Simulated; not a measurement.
**ScPt$_{3}$: pressure against volume, fitted**

```xyz
4
Lattice="3.9540 0.0000 0.0000 0.0000 3.9540 0.0000 0.0000 0.0000 3.9540" Properties=species:S:1:pos:R:3 pbc="T T T"
Sc    0.0000    0.0000    0.0000
Pt    0.0000    1.9770    1.9770
Pt    1.9770    0.0000    1.9770
Pt    1.9770    1.9770    0.0000
```

Atoms are numbered in the order listed.

The cell is COD entry 1523300, as deposited and not checked against the literature; nothing was relaxed.

Spin polarisation is left out, and whether a magnetic state lies lower isn't shown here.

Spin–orbit coupling is left out, though it moves levels of the heavy atoms by tenths of an eV or more.

Theory: DFT, PBEsol, all-electron LAPW, scalar-relativistic.

Settings: a Γ-centred 9×9×9 k mesh, Fermi–Dirac smearing of 0.03 eV, basis error target 0.5 meV/atom, no spin polarisation.

The cell is scaled evenly. Fractional coordinates are held (clamped ions).

```
V (Å³/atom)  P (GPa)
     14.527    16.06
     14.836     9.97
     15.145     4.55
     15.300     2.08
     15.454    -0.26
     15.609    -2.46
     15.763    -4.53
     16.072    -8.31
```

(1) Fit a third-order Birch–Murnaghan curve to the pressures.

(2) Predict the pressure at the withheld volume, 16.382 Å³/atom.

## Answers

(1) P = (3B0/2)(y^(7/2) − y^(5/2))[1 + (3/4)(B0′ − 4)(y − 1)] with y = (V0/V)^(2/3) fits within 0.01 GPa for V0 = 15.437 Å³/atom, B0 = 227.6 GPa and B0′ = 4.93.

(2) There y = 0.9612, so the fit gives -11.68 GPa; the run gave -11.67 GPa.

Run times: 9 timed runs behind this (inputs of 4 atoms) needed 1.7 to 2.9 min of wall time each (median 1.9 min), on one thread of Arm Neoverse V1. Launch command: `dft run input.yaml --threads 1 --pin off --max-ram 4096MiB --backend cpu --events-out ev --progress --plain --runs-dir out`. The hosts were shared, so the times are rough. The program was a development build.
